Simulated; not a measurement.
## Ga: the effect of functional

Crystal: Ga.

```
Ga
1.0
     1.39216   -4.05317    0.00000
     1.39216    4.05317    0.00000
    -0.11823    0.00000    3.35198
Ga
2
Direct
  0.13100 0.86900 0.75000
  0.86900 0.13100 0.25000
```

This isn't the form of Ga at room conditions, which is orthorhombic.

The cell isn't the ideal one: volume scaled by 1.02.

Alike in all runs:

```yaml
Program: an electronic-structure code
Task: single point
Potentials_or_basis: all-electron LAPW, scalar-relativistic
Cutoff: 252 eV (chosen from the basis error)
Basis_error_allowed: 0.001 eV/atom
k_mesh: 10 × 10 × 8
Occupations: fermi-dirac, width 0.05 eV
Spin: no spin polarisation
```

```tsv
functional	pressure (GPa)	largest force (eV/Å)
LDA	-4.8	0.17
PBEsol	?	?
r2SCAN	-2.5	0.21
```

Problem. What does the run with functional PBEsol give?

Solution. Pressure -2.9 GPa; largest force 0.19 eV/Å.

Time and hardware: 3 timed runs behind this (inputs of 2 atoms) took 36 to 49 s of wall time each, on one thread of Intel Xeon at 2.7 GHz. The hosts were shared, so the times are rough. The program was a development build.
